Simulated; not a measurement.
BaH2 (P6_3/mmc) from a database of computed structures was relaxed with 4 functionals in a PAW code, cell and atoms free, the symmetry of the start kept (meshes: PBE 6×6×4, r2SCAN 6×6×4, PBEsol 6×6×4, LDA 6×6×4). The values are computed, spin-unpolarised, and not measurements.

The PBEsol result:
```cif
data_structure
_symmetry_space_group_name_H-M 'P6_3/mmc'
_symmetry_Int_Tables_number 194
_cell_length_a 4.3841
_cell_length_b 4.3841
_cell_length_c 5.7943
_cell_angle_alpha 90.000
_cell_angle_beta 90.000
_cell_angle_gamma 120.000
_cell_volume 96.45
loop_
_atom_site_label
_atom_site_type_symbol
_atom_site_symmetry_multiplicity
_atom_site_Wyckoff_symbol
_atom_site_fract_x
_atom_site_fract_y
_atom_site_fract_z
_atom_site_occupancy
Ba1 Ba 2 c 0.66667 0.33333 0.75000 1
H1 H 2 d 0.33333 0.66667 0.75000 1
H2 H 2 a 0.00000 0.00000 0.50000 1
```

It is hexagonal, P6_3/mmc (No. 194); conventional cell a = 4.384 Å, c = 5.794 Å, 16.07 Å³ an atom. Ba has 11 H at 2.53–2.92 Å; H has 5 Ba at 2.53–2.90 Å and 6 H at 2.92 Å; H has 8 H at 2.90–2.92 Å and 6 Ba at 2.92 Å.

Q: How does the cell change with LDA?

A: a = 4.347 Å, c = 5.682 Å; the volume differs by -3.6 % from PBEsol's. Ba is surrounded by 11 H at 2.51–2.88 Å; H is surrounded by 5 Ba at 2.51–2.84 Å and 6 H at 2.88 Å; H is surrounded by 8 H at 2.84–2.88 Å and 6 Ba at 2.88 Å.

Q: What lattice does PBE give?

A: a = 4.437 Å, c = 6.030 Å; the volume differs by +6.6 % from PBEsol's. Ba has 11 H at 2.56–3.01 Å; H has 5 Ba at 2.56–3.01 Å and 6 H at 2.97 Å; H has 6 Ba at 2.97 Å and 8 H at 2.97–3.01 Å.

Q: Held at the r2SCAN cell, what mean stress do LDA and PBE find, and does its sign point to their own minimum?

A: Yes. LDA -2.97 GPa, and its relaxed volume is -9.1 % from r2SCAN's; PBE +0.10 GPa, and its relaxed volume is +0.5 % from r2SCAN's. Compression counts positive, so a positive stress asks for a larger cell.

Wall time of the runs with 6 atoms in the input: LDA single point, 4.7 s; PBE band structure, 9.1 s; PBE relaxation, 14 s; LDA relaxation, 18 s; PBEsol relaxation, 21 s; r2SCAN relaxation, 24 s. They ran on 4 threads of Intel Xeon at 2.5 GHz (Skylake/Cascade Lake). Launch command: `dft run input.yaml --threads 4 --pin off --max-ram 7372MiB --backend cpu --events-out ev --progress --plain --runs-dir out`. The times give a sense of scale, and aren't a controlled comparison. The hosts were shared, so the times are rough. The program was a development build.
